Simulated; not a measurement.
## A series in volume per atom on GdZn

All results are calculated. Periodic Kohn-Sham DFT of a crystal at fixed atoms; pressure and stress are positive in compression; the energy is the free energy less that of spherical unpolarised free atoms; site moments are those in the method's own spheres, positive along +z.

Cell of the first row (space group Pm-3m, No. 221):
```
cell vectors (Å)
   3.5691     0.0000     0.0000
   0.0000     3.5691     0.0000
   0.0000     0.0000     3.5691
atoms (fractions of the cell vectors)
Gd  0.00000  0.00000  0.00000
Zn  0.50000  0.50000  0.50000
```

Settings of every row: method frozen-core PAW; functional PBE; relativity scalar; k mesh 10x10x10; filling fermi-dirac; smearing width 0.05 eV; wave cutoff 420 eV; paw set soft_2.

Atom:
| element | start moment (bohr magneton) |
| --- | --- |
| Gd | 7 |
| Zn | 0 |

Limits: no spin-orbit coupling on heavy atoms; open f shell, the state may not be the lowest; with one magnetic atom in the cell only parallel moments are possible.

| row | volume per atom (Å³) | pressure (GPa) | cell moment (bohr magneton) |
| --- | --- | --- | --- |
| 1 | 22.732 | 1.827 | 7.524 |
| 2 | 23.206 | 0.604 | 7.522 |
| 3 | 23.68 | -0.497 | 7.52 |
| 4 | 24.153 | ? | ? |
| 5 | 24.627 | -2.381 | 7.513 |

Question: what pressure should row 4 give?

Worked fit of pressure. Take u = (V_r/V)^(2/3) − 1 with V_r = 23.443 Å³ an atom, which is twice the finite (Eulerian) strain; such expansions in the strain, on which the Birch-Murnaghan equation of state is built, carry the rest volume and the bulk modulus. The shown rows have u = 0.02074, 0.0068, -0.00668, -0.03231. Least squares give pressure = 0.039 + 81.776 × u + 212.94 × u² GPa; a straight line predicts inner rows, each left out in turn, worse (root mean square 0.094 against 0.0019 GPa). The rows lie off it by 0.000, -0.001, 0.001, 0.000. The withheld row has u = -0.01969, so the fit gives 0.039 + 81.776 × (-0.01969) + 212.94 × (-0.01969)² = -1.489 GPa.

The calculation gave -1.488 GPa. The fit lies 0.001 GPa (0.024 % of the column's range) below it, one unit of the last digit.

The other values of row 4: cell moment 7.517 bohr magneton.

Run times: 5 timed runs behind this (inputs of 2 atoms) took 12 to 29 s of wall time each (median 15 s), on one thread of Arm Neoverse V1. Launch command: `dft run input.yaml --threads 1 --pin off --max-ram 3072MiB --backend cpu --events-out ev --progress --plain --runs-dir out`. The hosts were shared, and the program was a development build.
